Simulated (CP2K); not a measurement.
# LiMoO2 (R-3m) in CP2K: notebook

One crystal, LiMoO2, is run at these levels: PBE, RPBE; tasks: single point.

Everything below comes from runs of CP2K 2026.2. Logs are shortened: lines on timing, memory, paths and dates and some standing lists are left out, and cuts for length are marked.

### 1 Starting point

Symmetry: R-3m, No. 166, trigonal system. The conventional cell has a = 2.769 Å, b = 2.769 Å, c = 16.050 Å, α = 90.00°, β = 90.00°, γ = 120.00°. Around Mo (site symmetry -3m) lie 6 O at 2.12 Å. O (site symmetry 3m) is surrounded by 3 Li at 2.05 Å and 3 Mo at 2.12 Å. Li (site symmetry -3m) is surrounded by 6 O at 2.05 Å.

The cell comes from a database or a generator and needn't be the stable form of this composition.

### 2 Single point, PBE

The input, limoo2_scf.inp:

```
&GLOBAL
  PROJECT limoo2_scf
  RUN_TYPE ENERGY_FORCE
  PRINT_LEVEL LOW
&END GLOBAL
&FORCE_EVAL
  METHOD QS
  STRESS_TENSOR ANALYTICAL
  &DFT
    BASIS_SET_FILE_NAME BASIS_MOLOPT_UZH
    POTENTIAL_FILE_NAME POTENTIAL_UZH
    &MGRID
      CUTOFF 600
      REL_CUTOFF 60
      NGRIDS 4
    &END MGRID
    &QS
      METHOD GPW
      EPS_DEFAULT 1.0E-10
    &END QS
    &KPOINTS
      SCHEME MONKHORST-PACK 11 11 11
      GAMMA_CENTERED T
      SYMMETRY T
      SYMMETRY_BACKEND SPGLIB
    &END KPOINTS
    &SCF
      SCF_GUESS ATOMIC
      EPS_SCF 1.0E-6
      MAX_SCF 100
      ADDED_MOS 17
      CHOLESKY OFF
      EPS_EIGVAL 1.0E-7
      &DIAGONALIZATION ON
        ALGORITHM STANDARD
      &END DIAGONALIZATION
      &MIXING ON
        METHOD BROYDEN_MIXING
        ALPHA 0.4
        BETA 1.5
        NBUFFER 8
      &END MIXING
      &SMEAR ON
        METHOD GAUSSIAN
        SIGMA [eV] 0.1
      &END SMEAR
    &END SCF
    &XC
      &XC_FUNCTIONAL
        &GGA_X_PBE
        &END GGA_X_PBE
        &GGA_C_PBE
        &END GGA_C_PBE
      &END XC_FUNCTIONAL
    &END XC
    &PRINT
      &KPOINTS ON
      &END KPOINTS
      &MULLIKEN ON
      &END MULLIKEN
      &MO ON
        ENERGIES T
        OCCUPATION_NUMBERS T
        &EACH
          QS_SCF 0
        &END EACH
        ADD_LAST NUMERIC
      &END MO
      &LOWDIN ON
      &END LOWDIN
      &HIRSHFELD ON
        SHAPE_FUNCTION DENSITY
      &END HIRSHFELD
      &E_DENSITY_CUBE ON
        STRIDE 2
      &END E_DENSITY_CUBE
      &V_HARTREE_CUBE ON
        STRIDE 2
      &END V_HARTREE_CUBE
      &ELF_CUBE ON
        STRIDE 2
      &END ELF_CUBE
    &END PRINT
  &END DFT
  &SUBSYS
    &CELL
      ABC 5.5836378068 5.5836378067 5.5836378068
      ALPHA_BETA_GAMMA 28.7161191831 28.7161191826 28.7161191820
      PERIODIC XYZ
    &END CELL
    &COORD
      SCALED
      Mo  0.0000000000 0.0000000000 0.0000000000
      O   0.7536067900 0.7536067900 0.7536067900
      O   0.2463932100 0.2463932100 0.2463932100
      Li  0.5000000000 0.5000000000 0.5000000000
    &END COORD
    &KIND Mo
      BASIS_SET TZVP-MOLOPT-PBE-GTH-q14
      POTENTIAL GTH-PBE-q14
    &END KIND
    &KIND O
      BASIS_SET TZVP-MOLOPT-PBE-GTH-q6
      POTENTIAL GTH-PBE-q6
    &END KIND
    &KIND Li
      BASIS_SET TZVP-MOLOPT-PBE-GTH-q3
      POTENTIAL GTH-PBE-q3
    &END KIND
    &PRINT
      &ATOMIC_COORDINATES ON
      &END ATOMIC_COORDINATES
      &CELL ON
      &END CELL
      &SYMMETRY ON
      &END SYMMETRY
    &END PRINT
  &END SUBSYS
  &PRINT
    &FORCES ON
    &END FORCES
    &STRESS_TENSOR ON
    &END STRESS_TENSOR
  &END PRINT
&END FORCE_EVAL
```

Potentials or basis: POTENTIAL_UZH Mo GTH-PBE-q14, O GTH-PBE-q6, Li GTH-PBE-q3; TZVP-MOLOPT-PBE-GTH basis.

The run is started by

```sh
$ OMP_NUM_THREADS=1 cp2k.psmp -i limoo2_scf.inp -o limoo2_scf.out
```

limoo2_scf.out:

```text

 CP2K| version string:                                       CP2K version 2026.2
 CP2K| Input file name                                            limoo2_scf.inp

 GLOBAL| Force Environment number                                              1
 GLOBAL| Basis set file name                                    BASIS_MOLOPT_UZH
 GLOBAL| Potential file name                                       POTENTIAL_UZH
 GLOBAL| MM Potential file name                                     MM_POTENTIAL
 GLOBAL| Coordinate file name                                      __STD_INPUT__
 GLOBAL| Method name                                                        CP2K
 GLOBAL| Project name                                                 limoo2_scf
 GLOBAL| Run type                                                   ENERGY_FORCE
 GLOBAL| FFT library                                                       FFTW3
[... 8 lines left out ...]
 GLOBAL| CPU model name                                                  UNKNOWN

 CELL| Volume [angstrom^3]:                                            35.530523
 CELL| Vector a [angstrom]:       5.584     0.000     0.000   |a| =     5.583638
 CELL| Vector b [angstrom]:       4.897     2.683     0.000   |b| =     5.583638
 CELL| Vector c [angstrom]:       4.897     1.253     2.372   |c| =     5.583638
 CELL| Angle (b,c), alpha [degree]:                                    28.716119
 CELL| Angle (a,c), beta  [degree]:                                    28.716119
 CELL| Angle (a,b), gamma [degree]:                                    28.716119
 CELL| Numerically orthorhombic:                                              NO
 CELL| Periodicity                                                           XYZ

 CELL_REF| Volume [angstrom^3]:                                        35.530523
 CELL_REF| Vector a [angstrom     5.584     0.000     0.000   |a| =     5.583638
 CELL_REF| Vector b [angstrom     4.897     2.683     0.000   |b| =     5.583638
 CELL_REF| Vector c [angstrom     4.897     1.253     2.372   |c| =     5.583638
 CELL_REF| Angle (b,c), alpha [degree]:                                28.716119
 CELL_REF| Angle (a,c), beta  [degree]:                                28.716119
 CELL_REF| Angle (a,b), gamma [degree]:                                28.716119
 CELL_REF| Numerically orthorhombic:                                          NO
 CELL_REF| Periodicity                                                       XYZ
[... 9 lines left out ...]
 TOTAL NUMBERS AND MAXIMUM NUMBERS

  Total number of            - Atomic kinds:                                   3
                             - Atoms:                                          4
                             - Shell sets:                                     4
                             - Shells:                                        30
                             - Primitive Cartesian functions:                 21
                             - Cartesian basis functions:                     84
                             - Spherical basis functions:                     76

  Maximum angular momentum of- Orbital basis functions:                        3
                             - Local part of the GTH pseudopotential:          6
                             - Non-local part of the GTH pseudopotential:      4

 MODULE QUICKSTEP: ATOMIC COORDINATES IN ANGSTROM

   Atom Kind Element         X             Y             Z       Z(eff)     Mass
      1    1 Mo   42      0.000000      0.000000      0.000000  14.0000  95.9600
      2    2 O     8     11.588560      2.966396      1.787497   6.0000  15.9994
      3    2 O     8      3.788902      0.969869      0.584426   6.0000  15.9994
      4    3 Li    3      7.688731      1.968133      1.185962   3.0000   6.9410

 Crystal Symmetry Information
       International Symbol:                                                R-3m
       Point Group Symbol:                                                   -3m
       Schoenflies Symbol:                                                 D3d^5
       Number of Symmetry Operations:                                         12

 SCF PARAMETERS         Density guess:                                    ATOMIC
[... 9 lines left out ...]
                        --------------------------------------------------------
                        level_shift [a.u.]:                             0.000000
                        added MOs                                        17    0
                        --------------------------------------------------------
                        Mixing method:                            BROYDEN_MIXING
                                                charge density mixing in g-space
                        --------------------------------------------------------
                        Smear method:                                   GAUSSIAN
                        Smearing width (sigma) [a.u.]:                  3.67E-03
                        Accuracy threshold:                             1.00E-10
                        --------------------------------------------------------
                        No outer SCF

 *******************************************************************************
                                    Kpoints
[... 76 lines left out ...]
    10 Broy./Diag. 0.40E+00   17.4     0.00923876      -107.4896352175 -1.48E-04
    11 Broy./Diag. 0.40E+00   17.4     0.00125511      -107.4896789280 -4.37E-05
    12 Broy./Diag. 0.40E+00   17.4     0.00061102      -107.4900542505 -3.75E-04
    13 Broy./Diag. 0.40E+00   17.4     0.00022814      -107.4900712403 -1.70E-05
    14 Broy./Diag. 0.40E+00   17.4     0.00012963      -107.4900549050  1.63E-05
    15 Broy./Diag. 0.40E+00   17.1     0.00001245      -107.4900756027 -2.07E-05
    16 Broy./Diag. 0.40E+00   17.1     0.00001550      -107.4900800114 -4.41E-06
    17 Broy./Diag. 0.40E+00   17.1     0.00000305      -107.4900807912 -7.80E-07
    18 Broy./Diag. 0.40E+00   17.1     0.00000126      -107.4900789935  1.80E-06
    19 Broy./Diag. 0.40E+00   17.1     0.00000078      -107.4900795311 -5.38E-07

  *** SCF run converged in    19 steps ***

  Electronic density on regular grids:        -28.9999999979        0.0000000021
  Core density on regular grids:               28.9999999985       -0.0000000015
  Total charge density on r-space grids:        0.0000000006
  Total charge density g-space grids:           0.0000000006

  Overlap energy of the core charge distribution:               0.00000000000009
  Self energy of the core charge distribution:               -217.21747210907270
  Core Hamiltonian energy:                                     53.27997905973911
  Hartree energy:                                              73.32043765953097
  Exchange-correlation energy:                                -16.87289864169524
  Smearing free energy correction:                             -0.00012549956762
  Fermi energy:                                                 0.42935792465132

  Total energy:                                              -107.49007953105850
  Total energy (extrapolated to sigma->0):                   -107.49001678127469

 MO| EIGENVALUES AND OCCUPATION NUMBERS FOR K POINT 1
 MO|
 MO|  Index      Eigenvalue [a.u.]        Eigenvalue [eV]             Occupation
 MO|      1              -1.851699             -50.387303               2.000000
 MO|      2              -1.231447             -33.509373               2.000000
 MO|      3              -0.907098             -24.683383               2.000000
 MO|      4              -0.878074             -23.893596               2.000000
 MO|      5              -0.878074             -23.893596               2.000000
 MO|      6              -0.312024              -8.490606               2.000000
[... 480 lines left out ...]
 MO|     31               1.479776              40.266747               0.000000
 MO|     32               1.545253              42.048469               0.000000
 MO| Sum:                                                              30.000813
 MO| E(Fermi):            0.429358 a.u.         11.683423 eV
 MO| Band gap:            0.037630 a.u.          1.023966 eV

 MO| EIGENVALUES AND OCCUPATION NUMBERS FOR K POINT 14
 MO|
 MO|  Index      Eigenvalue [a.u.]        Eigenvalue [eV]             Occupation
 MO|      1              -1.848058             -50.288219               2.000000
 MO|      2              -1.230668             -33.488184               2.000000
 MO|      3              -0.902159             -24.549000               2.000000
 MO|      4              -0.901404             -24.528452               2.000000
 MO|      5              -0.884395             -24.065616               2.000000
 MO|      6              -0.289878              -7.887992               2.000000
[... 24 lines left out ...]
 MO|     31               1.513139              41.174614               0.000000
 MO|     32               1.525447              41.509530               0.000000
 MO| Sum:                                                              30.000000
 MO| E(Fermi):            0.429358 a.u.         11.683423 eV
 MO| Band gap:            0.065121 a.u.          1.772027 eV

 [... the levels of further k-points ...]

 The electron density is written in Cube    file format to the file:

 limoo2_scf-ELECTRON_DENSITY-1_0.cube

 !-----------------------------------------------------------------------------!
                     Mulliken Population Analysis

 #  Atom  Element  Kind  Atomic population                           Net charge
       1     Mo       1         13.111382                              0.888618
       2     O        2          7.048845                             -1.048845
       3     O        2          7.048844                             -1.048844
       4     Li       3          1.790929                              1.209071
 # Total charge                             29.000000                 -0.000000

 !-----------------------------------------------------------------------------!

 !-----------------------------------------------------------------------------!
                           Hirshfeld Charges

  #Atom  Element  Kind  Ref Charge     Population                    Net charge
      1       Mo     1      14.000         13.531                         0.469
      2       O      2       6.000          6.291                        -0.291
      3       O      2       6.000          6.291                        -0.291
      4       Li     3       3.000          2.887                         0.113

  Total Charge                                                            0.000
 !-----------------------------------------------------------------------------!

 LOWDIN POPULATION ANALYSIS

 #  Atom  Element  Kind  Atomic population                           Net charge
       1     Mo       1         14.870506                             -0.870506
       2     O        2          5.745143                              0.254857
       3     O        2          5.745143                              0.254857
       4     Li       3          2.639208                              0.360792
 # Total charge                             29.000000                 -0.000000

               ----- ELF is computed on the real space grid -----

 ELF is written in Cube    file format to the file:

 limoo2_scf-ELF_S1-1_0.cube

 ENERGY| Total FORCE_EVAL ( QS ) energy [hartree]           -107.490079709071139

 FORCES| Atomic forces [hartree/bohr]
 FORCES|   Atom     x               y               z               |f|
 FORCES|      1  1.04315671E-08 -1.67598250E-09 -3.29457537E-09   1.10671016E-08
 FORCES|      2  2.53058062E-03  6.47885034E-04  3.90315082E-04   2.64120033E-03
 FORCES|      3 -2.53058891E-03 -6.47883198E-04 -3.90313284E-04   2.64120755E-03
 FORCES|      4 -2.15920723E-09 -1.62708509E-10  1.49551869E-09   2.63158243E-09
 FORCES| Sum    -1.02003942E-11 -2.98797131E-12 -1.69549000E-12
 FORCES| Total atomic force                                       1.07633964E-11

 STRESS| Analytical stress tensor [bar]
 STRESS|                        x                   y                   z
 STRESS|      x        5.74581762408E+04  -3.22689274479E+03  -1.94453660022E+03
 STRESS|      y       -3.22689274479E+03   6.92362384929E+04  -4.98033853563E+02
 STRESS|      z       -1.94453660022E+03  -4.98033853563E+02   6.97632362467E+04
 STRESS| 1/3 Trace                                             6.54858836601E+04
 STRESS| Determinant                                           2.76522536076E+14

 STRESS| Eigenvectors and eigenvalues of the analytical stress tensor [bar]
 STRESS|                        1                   2                   3
 STRESS| Eigenvalues   5.63320434209E+04   7.00623377808E+04   7.00632697786E+04
 STRESS|      x           0.958113988662     -0.272489538821     -0.088130788968
 STRESS|      y           0.245295814804      0.939644807719     -0.238532175117
 STRESS|      z           0.147809160645      0.206922900036      0.967127378100
```

Wall time 6.4 min (1 thread of Arm Neoverse V2, shared host); peak memory 0.82 GiB.

What came out:

```
Free energy            : -2924.9538 eV
Pressure               : 6.5 GPa
Largest force          : 0.136 eV/Å
Band gap on the k mesh : none (metal or under the smearing width)
Mulliken charges       : Mo +0.89; O -1.05; Li +1.21 e
Hirshfeld charges      : Mo +0.47; O -0.29; Li +0.11 e
```

Forces on the atoms (eV/Å):
```
Mo   0.000  0.000  0.000
O    0.130  0.033  0.020
O   -0.130 -0.033 -0.020
Li   0.000  0.000  0.000
```

Levels at points of the mesh, in eV from the Fermi level:
```csv
k point,band 10,band 11,band 12,band 13,band 14,band 15,band 16,band 17,band 18,band 19
"(0.00, 0.00, 0.00)",-5.11,-4.00,-2.86,-2.86,-1.80,-0.52,-0.52,2.83,2.83,4.37
```

Caveat: Mulliken charges move with the basis; the basis of atomic orbitals isn't converged, which shifts pressures, moduli and gaps; an odd number of electrons without spin polarisation forces a metal; a magnetic or distorted state may lie lower.

### 3 Single point, RPBE

Edit limoo2_scf.inp of step 2 so:

```diff
@@ -14,3 +14,3 @@
       REL_CUTOFF 60
-      NGRIDS 4
+      NGRIDS 5
     &END MGRID
@@ -44,3 +44,3 @@
         METHOD GAUSSIAN
-        SIGMA [eV] 0.1
+        SIGMA [eV] 0.02
       &END SMEAR
@@ -49,4 +49,4 @@
       &XC_FUNCTIONAL
-        &GGA_X_PBE
-        &END GGA_X_PBE
+        &GGA_X_RPBE
+        &END GGA_X_RPBE
         &GGA_C_PBE
@@ -68,7 +68,2 @@
       &END MO
-      &LOWDIN ON
-      &END LOWDIN
-      &HIRSHFELD ON
-        SHAPE_FUNCTION DENSITY
-      &END HIRSHFELD
       &E_DENSITY_CUBE ON
@@ -114,4 +109,2 @@
       &END CELL
-      &SYMMETRY ON
-      &END SYMMETRY
     &END PRINT
```

Potentials or basis: POTENTIAL_UZH Mo GTH-PBE-q14, O GTH-PBE-q6, Li GTH-PBE-q3; TZVP-MOLOPT-PBE-GTH basis.

The run is started by

```sh
$ OMP_NUM_THREADS=1 cp2k.psmp -i limoo2_scf.inp -o limoo2_scf.out
```

It took 5.8 min on 1 thread of Arm Neoverse V2, shared host; peak memory 0.8 GiB.

It converged, with:

```yaml
Free_energy: -2926.7956 eV
Pressure: 10.7 GPa
Largest_force: 0.182 eV/Å
Band_gap_on_the_k_mesh: none (metal or under the smearing width)
Mulliken_charges: Mo +0.89; O -1.07; Li +1.24 e
```

Forces on the atoms (eV/Å):
```
Mo   0.000  0.000  0.000
O    0.174  0.045  0.027
O   -0.174 -0.045 -0.027
Li   0.000  0.000  0.000
```

Stress tensor (GPa, compression positive):
```
10.08 -0.27 -0.16
-0.27 11.05 -0.04
-0.16 -0.04 11.10
```

Levels at points of the mesh, in eV from the Fermi level:
```tsv
k point	band 12	band 13	band 14	band 15	band 16	band 17
(0.00, 0.00, 0.00)	-2.83	-2.83	-1.75	-0.48	-0.48	2.86
```

Caveat: Mulliken charges move with the basis; the potentials were made for another functional, which shifts forces and pressure; the basis of atomic orbitals isn't converged, which shifts pressures, moduli and gaps; an odd number of electrons without spin polarisation forces a metal; a magnetic or distorted state may lie lower.
